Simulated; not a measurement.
A run of the program:

input.yaml

```yaml
crystal:
  lattice:
    - [1.97955, -6.0472, 0.0]
    - [1.97955, 6.0472, 0.0]
    - [0.0, 0.0, 4.0315]
  atoms:
    - { symbol: Ti, position: [0.351, 0.649, 0.0] }
    - { symbol: Ti, position: [0.649, 0.351, 0.0] }
    - { symbol: Al, position: [0.5, 0.5, 0.5] }
    - { symbol: Al, position: [0.176, 0.824, 0.5] }
    - { symbol: Al, position: [0.824, 0.176, 0.5] }
    - { symbol: Al, position: [0.0, 0.0, 0.0] }
hamiltonian:
  xc: pbe
  pseudopotentials: { kind: paw }
kpoints:
  mp_grid: { grid: [7, 7, 7] }
scf:
  occupations: { method: fermi_dirac, width: 0.05 }
output:
  forces: true
  stress: true
  eigenvalues: true
```

Potentials or basis: built-in PAW.

Command:

```console
$ dft run input.yaml --threads 2 --pin off --max-ram 5120MiB --backend cpu --events-out ev --progress --plain --runs-dir out
```

Hardware: 2 threads of AMD EPYC 7B13 (Zen 3), with other jobs on the host.

**Question.** Estimate the wall time of this run.

**Answer.** It took 3 s on 2 threads of AMD EPYC 7B13 (Zen 3) (shared host), peak memory 0.51 GiB. Counts: scf iterations 6, plane waves 1899, k points 64, bands 24.
